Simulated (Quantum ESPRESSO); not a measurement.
CoPd under changes of volume

One of the cells (13.473 Å³/atom); the others are scaled copies at fixed shape and fractional positions:

```xyz
2
Lattice="1.3459 0.7771 4.2939 -1.3459 0.7771 4.2939 0.0000 -1.5541 4.2939" Properties=species:S:1:pos:R:3 pbc="T T T"
Pd    0.0000    0.0000    6.4409
Co    0.0000    0.0000    0.0000
```

The cell comes from a database or a generator and needn't be the stable form of this composition.

```yaml
Program: Quantum ESPRESSO 7.5
Functional: LDA
Potentials_or_basis: GBRV 1.5 LDA
Cutoff: 762 eV
Density_cutoff: 6095 eV
k_mesh: 11 × 11 × 11
Occupations: fermi-dirac, width 0.05 eV
Spin: collinear spin, ferromagnetic start
Starting_moments: "[0.0, 2.0] μB"
```

```tsv
volume (Å³/atom)	energy over the lowest point (meV/atom)	pressure (GPa)	moment (μB per cell)
12.665	0.00	-4.4	2.16
12.934	10.90	-8.7	2.17
13.203	28.60	-12.5	2.18
13.473	52.26	-15.7	2.19
13.742	81.11	-18.6	2.19
14.012	114.53	-21.1	2.19
14.281	?	?	?
```

Question: What does the run at 14.281 Å³/atom give?

Answer: Energy over the lowest point 151.91 meV/atom; pressure -23.3 GPa; moment 2.20 μB per cell.

Worked out: A Birch-Murnaghan fit of order 3 (a polynomial in V^(-2/3)) to the other rows has its minimum at 12.43 Å³/atom, just outside them, with B0 = V·E''(V) = 239 GPa and B' = 5.2 at fixed shape and positions, which overstates the stiffness. It gives 151.79 meV/atom at 14.281 Å³/atom, against the run's 151.91, and -dE/dV = -23.3 GPa, against -23.3. A straight line through the other rows of the moment, of slope 0.0233 μB per Å³/atom, extrapolates to 2.20 μB, against the run's 2.20.

Energies are extrapolated to zero smearing.

Run times: 7 timed runs behind this (LDA single point; inputs of 2 atoms) took 1.9 to 2 min of wall time each (median 1.9 min), on 2 MPI ranks of AMD EPYC 9R45 (Zen 5). Launch command: `OMP_NUM_THREADS=1 mpirun -n 2 pw.x -nk 2 -in pw.in > pw.out`. The hosts were shared with other jobs, which can slow a run.
